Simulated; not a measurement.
# O-17 nuclear quadrupole resonance in SnSe2O6

Cell: a Materials Project structure (computed, not necessarily an observed phase), atoms as given.

Space group Pa-3 (No. 205); a = 8.2342 Å.

```
site  Wyckoff  site symmetry       x       y       z
  Sn       4a           .-3.  0.5000  0.5000  0.0000
  Se       8c            .3.  0.8329  0.1671  0.6671
   O      24d              1  0.2446  0.4653  0.4667
```

One atom of each set is listed.

All values are calculated (DFT, r2SCAN, plane waves and PAW, scalar-relativistic, 500 eV cutoff, Γ-centred 3×3×3 k-points, Fermi–Dirac smearing 0.02 eV), not measured.

O-17: I = 5/2, Q = -25.58 mb (year-2017 value). Static lattice, zero field.

Question: Predict the zero-field O-17 lines of each site.

Answer: For I = 5/2 and η = 0 the lines are 3|C_Q|/20 and twice that; η pulls their ratio below 2.

```csv
site,atoms,V_zz (10²¹ V/m²),C_Q (MHz),η,line frequencies (MHz)
O,24,14.52,-8.98,0.39,"1.56, 2.62"
```

At O V_zz points along the shorter of its two bonds, to Se (within 10°).

Without spin–orbit coupling (the program notes it for Sn) the gradients can shift by some per cent, and by up to a factor of two, as the program warns.

Time and hardware: the run behind this (36 atoms in its input) took 3 min of wall time on one thread of Arm Neoverse N1, with a peak memory of 2.1 GiB. Command: `dft run input.yaml --threads 1 --pin off --max-ram 3072MiB --backend cpu --events-out ev --progress --plain --runs-dir out`. The host was shared, and the program was a development build.
